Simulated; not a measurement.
**From AlGaAs2 to AlGaN2**

Method: DFT PBE, scalar-relativistic, plane waves, PAW. Settings: cutoff 420 eV, Γ-centred meshes spaced at most about 0.3 Å⁻¹ (2π included), Gaussian smearing. No spin polarisation.

The zero of energy is the elements' standard structures at the same level (N₂ as a molecule); no fitted shifts are applied.

AlGaAs2 in the chalcopyrite type (I-42d (No. 122); invented) has a = 5.737 Å, c = 11.476 Å, 23.61 Å³/atom, shortest distance 2.48 Å (Al–As), formation energy -0.416 eV/atom, a gap of 0.99 eV on its mesh:

```
Al Ga As
1.0
    -2.86849    2.86849    5.73798
     2.86849   -2.86849    5.73798
     2.86849    2.86849   -5.73798
Al Ga As
2 2 4
Direct
  0.50000 0.50000 0.00000
  0.25000 0.75000 0.50000
  0.00000 0.00000 0.00000
  0.75000 0.25000 0.50000
  0.37500 0.37631 0.50131
  0.62369 0.12500 0.99869
  0.87500 0.87369 0.49869
  0.12631 0.62500 0.00131
```

**Question.** Predict cell, gap and energy of AlGaN2 in the same type.

**Answer.** AlGaN2 (invented) has a = 4.473 Å, c = 8.955 Å, 11.20 Å³/atom, shortest distance 1.90 Å (Al–N), formation energy -0.892 eV/atom, a gap of 2.71 eV on its mesh. The volume per atom changes by -52.6 % and the formation energy by -0.476 eV/atom (from unrounded values). The gap widens by 1.72 eV. The covalent radius goes from 1.19 Å (As) to 0.71 Å (N), a change of -0.48 Å, and the nearest contact of that site goes from 2.48 Å (As–Al) to 1.90 Å (N–Al); the electronegativity goes from 2.18 to 3.04. The lowest form of AlGaN2 computed here is another, Pna2_1 (invented), 10 meV/atom lower.

```xyz
8
Lattice="-2.2363 2.2363 4.4774 2.2363 -2.2363 4.4774 2.2363 2.2363 -4.4774" Properties=species:S:1:pos:R:3 pbc="T T T"
Al    0.0000    0.0000    0.0000
Al    0.0000    2.2363    2.2387
Ga    2.2363    0.0000    2.2387
Ga    0.0000    0.0000    4.4774
N     1.1785   -1.1182    5.5967
N     1.0578    3.3545    1.1193
N     1.1182    1.1785    3.3580
N     1.1182    1.0578   -1.1193
```

Kohn–Sham gaps at this level usually fall short of measured ones. The reference form of As is held partly by dispersion forces, which this level lacks. A cell with a lower form of its own composition isn't stable at this level. Some candidate types were left out of the draw beforehand, so a known form may be missing.

Replacing As with N more than halves the cell volume, and the Al–anion contact shortens by more than the drop in covalent radius of -0.48 Å, as expected for a more polar bond. The wider gap has the same origin: the N 2p states that dominate the valence-band top lie deeper than As 4p, and the short, strong bonds push the antibonding conduction states up. Formation is more exothermic even though the strong triple bond of N₂ must be broken, so the gain in ionic and covalent bonding outweighs that cost.

In the arsenide the anion sits almost midway between Al and Ga, in line with the near lattice match of AlAs and GaAs. In the nitride it shifts towards Al, reflecting the shorter Al–N bond. The preference for Pna2_1 is small but fits the known tendency of these nitrides towards wurtzite-like stacking, if that cell is, as is probable, the ordered wurtzite derivative. The negative formation energies don't show that either ordered compound resists separation into its binaries.
